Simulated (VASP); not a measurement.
SrB6:

```
Sr B
1.0
     4.19000    0.00000    0.00000
     0.00000    4.19000    0.00000
     0.00000    0.00000    4.19000
Sr B
1 6
Direct
  0.00000 0.00000 0.00000
  0.50000 0.79300 0.50000
  0.50000 0.20700 0.50000
  0.79300 0.50000 0.50000
  0.20700 0.50000 0.50000
  0.50000 0.50000 0.79300
  0.50000 0.50000 0.20700
```

Base run:

| Item | Value |
| --- | --- |
| Program | VASP 6.6.1 |
| Functional | PBE |
| Potentials or basis | VASP PAW PBE potentials, release 64 (Sr_sv, B) |
| Cutoff | 520 eV |
| k mesh | 6 × 6 × 6 |
| Occupations | gaussian, width 0.02 eV |
| Spin | no spin polarisation |

Its results: band gap on the k mesh 0.16 eV, direct; pressure 2.3 GPa; largest force 0.962 eV/Å.

**Question.** After a change of settings the same cell gave: band gap on the k mesh 0.05 eV, direct; pressure -4.4 GPa; largest force 0.748 eV/Å. Which change was it?
A. functional from PBE to r2SCAN; further incar settings from ALGO = Fast; EDIFF = 1e-06; NBANDS = 23 to ALGO = Normal; EDIFF = 1e-06; NBANDS = 23
B. functional from PBE to LDA; potentials or basis from VASP PAW PBE potentials, release 64 (Sr_sv, B) to VASP PAW LDA potentials, release 64 (Sr_sv, B)
C. functional from PBE to PBEsol

**Answer.** B.

Time and hardware: 5 timed runs behind this (inputs of 7 atoms) needed 37 s to 2.1 min of wall time each (median 42 s), on 2 MPI ranks of Intel Xeon Platinum 8259CL (Skylake/Cascade Lake). Among them: LDA band structure, 37 s; PBE band structure, 41 s; PBEsol band structure, 42 s; r2SCAN band structure, 2.1 min. This isn't a like-for-like benchmark. The hosts were shared with other jobs.
